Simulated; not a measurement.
# Bi2TeO6: 17O NMR of the central transition

Cell: a computed structure from the Materials Project (it need not be an observed phase), taken as it stands.

Space group Cmce (No. 64); a = 5.3722, b = 16.6139, c = 5.3831 Å.

| site | Wyckoff | site symmetry | x | y | z |
| --- | --- | --- | --- | --- | --- |
| Bi | 8f | m.. | 0.5000 | 0.1726 | 0.0114 |
| Te | 4a | 2/m.. | 0.5000 | 0.0000 | 0.5000 |
| O7 | 8f | m.. | 0.5000 | 0.1096 | 0.4223 |
| O11 | 8e | .2. | 0.7500 | 0.9719 | 0.2500 |
| O13 | 8e | .2. | 0.2500 | 0.7511 | 0.7500 |

One atom of each set is listed; the run and its k-mesh use a cell of 18 atoms with edges of 8.73, 8.73, 5.38 Å.

Method: Kohn–Sham DFT, PBE, plane waves and PAW, scalar-relativistic, 420 eV cutoff, Γ-centred 5×5×5 k-points, Fermi–Dirac smearing 0.02 eV.

17O has I = 5/2 and Q = -25.58 mb (Pyykkö 2018); at 23.5 T its Larmor frequency is ν₀ = 135.7 MHz. Only the quadrupole interaction is simulated: positions count from each site's isotropic chemical shift, and J coupling is left out, as are shift anisotropy and dipolar coupling, which fast spinning averages.

Problem. Simulate the second-order pattern (fast magic-angle spinning, Gaussian broadening 0.5 kHz) of site O11 (2 Te at 1.96 Å, angle 152°; also 2 Bi at 3.09 Å).

Solution. The calculation gives C_Q = -9.16 MHz and η = 0.26, so ν_Q = 1.37 MHz and the centre of gravity lies at -28.0 ppm (-3.80 kHz).

(offset (kHz), height): (-9.760, 0), (-9.346, 5), (-8.932, 8), (-8.519, 9), (-8.105, 9), (-7.691, 10), (-7.277, 10), (-6.864, 15), (-6.450, 37), (-6.036, 55), (-5.623, 81), (-5.209, 94), (-4.795, 75), (-4.381, 67), (-3.968, 64), (-3.554, 65), (-3.140, 69), (-2.727, 78), (-2.313, 100), (-1.899, 99), (-1.485, 76), (-1.072, 60), (-0.658, 24), (-0.244, 1)

At O11 V_zz runs parallel to the line that joins its two neighbours (within 2°).

At this cell the PBE pressure is 7 GPa, so with PBE the cell would grow if it were relaxed. The entry's cell may itself be off. The largest force is 0.6 eV/Å, so the atoms aren't at the calculated equilibrium and relaxing them would move these values. Without spin–orbit coupling the gradients at and beside Bi and Te can be off by some per cent, at some sites by more.

Run time: the run behind this (18 atoms in its input) needed 63 s on one thread of Arm Neoverse V2. The command was `dft run input.yaml --threads 1 --pin off --max-ram 2560MiB --backend cpu --events-out ev --progress --plain --runs-dir out`. The host was shared, and the program was a development build.
